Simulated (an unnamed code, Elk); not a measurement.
Files that Elk wrote for Sn, in atomic units. The calculation used DFT, PBE, all-electron APW+lo, Dirac cores, scalar-relativistic bands (Elk 11.2.3 with local patches).

```xyz
2
Lattice="0.0000 3.2456 3.2456 3.2456 0.0000 3.2456 3.2456 3.2456 0.0000" Properties=species:S:1:pos:R:3 pbc="T T T"
Sn    3.2456    3.2456    3.2456
Sn    4.8684    4.8684    4.8684
```

The cell is COD entry 9008568, as deposited and not checked against the literature; nothing was relaxed.

Sampling and basis: a Γ-centred 8×8×8 k mesh, Fermi–Dirac smearing of 0.0272 eV, R·Kmax = 8 on the mean sphere radius, lmax = 10, no spin polarisation; the unnamed code's LAPW agrees with Elk's plain run of this crystal in finding no gap (where the two part, Elk's levels and gaps are left out).

EVALCORE.OUT

```
Species :    1 (Sn), atom :    1
 n =  1, l =  0, k =  1 :   -1065.243245    
 n =  2, l =  0, k =  1 :   -160.4894388    
 n =  2, l =  1, k =  1 :   -149.8857355    
 n =  2, l =  1, k =  2 :   -141.4094442    
 n =  3, l =  0, k =  1 :   -30.70408508    
 n =  3, l =  1, k =  1 :   -26.39752569    
 n =  3, l =  1, k =  2 :   -24.84957716    
 n =  3, l =  2, k =  2 :   -17.24115758    
 n =  3, l =  2, k =  3 :   -16.92162040    
 n =  4, l =  0, k =  1 :   -4.584004654    
Species :    1 (Sn), atom :    2
 n =  1, l =  0, k =  1 :   -1065.243245    
 n =  2, l =  0, k =  1 :   -160.4894388    
 n =  2, l =  1, k =  1 :   -149.8857355    
 n =  2, l =  1, k =  2 :   -141.4094442    
 n =  3, l =  0, k =  1 :   -30.70408508    
 n =  3, l =  1, k =  1 :   -26.39752569    
 n =  3, l =  1, k =  2 :   -24.84957716    
 n =  3, l =  2, k =  2 :   -17.24115758    
 n =  3, l =  2, k =  3 :   -16.92162040    
 n =  4, l =  0, k =  1 :   -4.584004654
```

LINENGY.OUT

```
Species : 1 (Sn), atom : 1
 APW functions :
  l = 0, energy derivative = 0 :   0.1500000000    
  l = 1, energy derivative = 0 :   0.1500000000    
  l = 2, energy derivative = 0 :   0.1500000000    
  l = 3, energy derivative = 0 :   0.1500000000    
  l = 4, energy derivative = 0 :   0.1500000000    
  l = 5, energy derivative = 0 :   0.1500000000    
  l = 6, energy derivative = 0 :   0.1500000000    
  l = 7, energy derivative = 0 :   0.1500000000    
  l = 8, energy derivative = 0 :   0.1500000000    
  l = 9, energy derivative = 0 :   0.1500000000    
  l = 10, energy derivative = 0 :   0.1500000000    
 local-orbital functions :
  l.o. = 1, l = 0, energy derivative = 0 :   0.1500000000    
  l.o. = 1, l = 0, energy derivative = 1 :   0.1500000000    
  l.o. = 2, l = 1, energy derivative = 0 :   0.1500000000    
  l.o. = 2, l = 1, energy derivative = 1 :   0.1500000000    
  l.o. = 3, l = 2, energy derivative = 0 :   0.1500000000    
  l.o. = 3, l = 2, energy derivative = 1 :   0.1500000000    
  l.o. = 4, l = 1, energy derivative = 0 :   0.1500000000    
  l.o. = 4, l = 1, energy derivative = 0 :   -2.958679168    
  l.o. = 5, l = 2, energy derivative = 0 :   0.1500000000    
  l.o. = 5, l = 2, energy derivative = 0 :  -0.6111054780    
Species : 1 (Sn), atom : 2
 APW functions :
  l = 0, energy derivative = 0 :   0.1500000000    
  l = 1, energy derivative = 0 :   0.1500000000    
  l = 2, energy derivative = 0 :   0.1500000000    
  l = 3, energy derivative = 0 :   0.1500000000    
  l = 4, energy derivative = 0 :   0.1500000000    
  l = 5, energy derivative = 0 :   0.1500000000    
  l = 6, energy derivative = 0 :   0.1500000000    
  l = 7, energy derivative = 0 :   0.1500000000    
  l = 8, energy derivative = 0 :   0.1500000000    
  l = 9, energy derivative = 0 :   0.1500000000    
  l = 10, energy derivative = 0 :   0.1500000000    
 local-orbital functions :
  l.o. = 1, l = 0, energy derivative = 0 :   0.1500000000    
  l.o. = 1, l = 0, energy derivative = 1 :   0.1500000000    
  l.o. = 2, l = 1, energy derivative = 0 :   0.1500000000    
  l.o. = 2, l = 1, energy derivative = 1 :   0.1500000000    
  l.o. = 3, l = 2, energy derivative = 0 :   0.1500000000    
  l.o. = 3, l = 2, energy derivative = 1 :   0.1500000000    
  l.o. = 4, l = 1, energy derivative = 0 :   0.1500000000    
  l.o. = 4, l = 1, energy derivative = 0 :   -2.958679168    
  l.o. = 5, l = 2, energy derivative = 0 :   0.1500000000    
  l.o. = 5, l = 2, energy derivative = 0 :  -0.6111054780
```

(1) The reference level, the Fermi level, lies at 0.17315 Ha. How far below it, in eV, is the 3p1/2 level of the first atom?

Answers

(1) 723.02 eV.

Wall time with 2 atoms in the input: unnamed code, 47 s on one thread (processor not recorded). Time covers all that its run computed. Some hosts were shared, and the unnamed code was a development build.
